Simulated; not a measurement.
**InAgTe2: properties at the relaxed cell**

The task, for InAgTe2: relax it again with other functionals.

Computed with an electronic-structure code (DFT PBE, scalar-relativistic, plane waves, PAW, unless a step's input says otherwise).

2 further runs of the same task are left out: 2 set aside as unsound or not needed.

## Step 1: The system as given

Symmetry: I-42d, No. 122, tetragonal system. Conventional cell: a = 6.569 Å, b = 6.569 Å, c = 12.998 Å, α = 90.00°, β = 90.00°, γ = 90.00°. In (site symmetry -4) has 4 Te at 2.86 Å as nearest neighbours. Ag (site symmetry -4) is surrounded by 4 Te at 2.81 Å. Te (site symmetry 2) has 2 Ag at 2.81 Å and 2 In at 2.86 Å as nearest neighbours.

Coordinates:

```
In Ag Te
1.0
    -3.28468    3.28468    6.49877
     3.28468   -3.28468    6.49877
     3.28468    3.28468   -6.49877
In Ag Te
2 2 4
Direct
  0.50000 0.50000 0.00000
  0.25000 0.75000 0.50000
  0.00000 0.00000 0.00000
  0.75000 0.25000 0.50000
  0.37500 0.36943 0.49443
  0.63057 0.12500 0.00557
  0.87500 0.88057 0.50557
  0.11943 0.62500 0.99443
```

It is the result of an earlier relaxation at this level (volume 35.06 Å³/atom; gap on the mesh: none (metal)).

## Step 2: The cell under PBEsol

input.yaml reads:

```yaml
crystal:
  lattice:
    - [-3.2846811222, 3.2846811222, 6.4987725062]
    - [3.2846811222, -3.2846811222, 6.4987725062]
    - [3.2846811222, 3.2846811222, -6.4987725062]
  atoms:
    - { symbol: In, position: [0.5, 0.5, 0.0] }
    - { symbol: In, position: [0.25, 0.75, 0.5] }
    - { symbol: Ag, position: [0.0, 0.0, 0.0] }
    - { symbol: Ag, position: [0.75, 0.25, 0.5] }
    - { symbol: Te, position: [0.375, 0.3694267736, 0.4944267736] }
    - { symbol: Te, position: [0.6305732264, 0.125, 1.0055732264] }
    - { symbol: Te, position: [0.875, 0.8805732264, 0.5055732264] }
    - { symbol: Te, position: [0.1194267736, 0.625, -0.0055732264] }
basis:
  ecutwfc: 420
kpoints:
  mp_grid: { grid: [8, 8, 8] }
hamiltonian:
  xc: pbesol
scf:
  occupations: { method: gaussian, width: 0.1 }
output:
  forces: true
  stress: true
  eigenvalues: true
relax:
  adjacent_minimum: "off"
  f_tol: 0.005
  max_steps: 50
  cell: { stress_tol: 0.05 }
```

Run with:

```console
$ dft run input.yaml --threads 4 --pin off --max-ram 10240MiB --backend cpu --events-out ev --progress --plain --runs-dir out
```

## Step 3: Relaxing with PBE+D3(BJ)

Changes to input.yaml since step 2:

```diff
@@ -19,3 +19,4 @@
 hamiltonian:
-  xc: pbesol
+  xc: pbe
+  dispersion: d3bj
 scf:
```

## Step 4: Relaxing with LDA

Changes to input.yaml since step 3:

```diff
@@ -19,4 +19,3 @@
 hamiltonian:
-  xc: pbe
-  dispersion: d3bj
+  xc: lda
 scf:
```

(Steps that only read results are left out.)

**Question.** What will these runs give?

**Answer**, as computed:

The volumes rise in the order LDA, PBEsol, PBE+D3(BJ), PBE, over 10.0 %. PBEsol comes nearest to the reported cell (-0.0 %), which holds thermal expansion that these runs lack. Spin-orbit coupling is left out, which matters for the bands of Te.

**Sources of the measured values.**

Q: What are the cell dimensions?
A: Rietveld refinement of powder X-ray data gives a = 6.45741 ± 0.00006 Å and c = 12.65146 ± 0.00017 Å for melt-grown material annealed at 400 °C [1]. Thermal expansion should lengthen a by a few tenths of a percent over a static calculation; c need not follow, since related silver chalcopyrites contract along c on heating.

Q: Where do the NMR lines lie?
A: In fine powder, ¹²⁵Te appears at −630 ppm relative to Te(CH₃)₂, and the narrow ¹¹⁵In peak at about −481 ppm relative to In(NO₃)₃ [1]. The tellurium line is about 250 ppm wide and sample spinning does not narrow it; the source suggests some cation disorder [1].

Q: How large is the indium quadrupole interaction?
A: A first-order fit to the ¹¹⁵In powder spectrum, which lacks sharp singularities, gives ν_Q ≈ 90 kHz and η = 0.3 [1]. In the usual convention for spin 9/2, C_Q is 24 times ν_Q. The ideal indium site requires η = 0, so the fitted asymmetry is no test of the ordered crystal.

Q: What happens under pressure?
A: On compression, the ¹¹⁵In quadrupole interaction rises sharply at about 3 GPa, which the source reads as a transition to a phase with non-cubic local symmetry [1].

Sources

[1] "NMR study of AgInTe$_2$ at normal and high pressure" (2022, arXiv:2201.13116)

Wall time of the runs with 8 atoms in the input, where recorded: PBE cell relaxation, 2.8 min; PBEsol cell relaxation, 3.4 min; PBE+D3(BJ) cell relaxation, 3.5 min; LDA cell relaxation, 3.8 min. They ran on 4 threads of Intel Xeon at 2.7 GHz. This isn't a like-for-like benchmark. The hosts were shared, and the program was a development build.
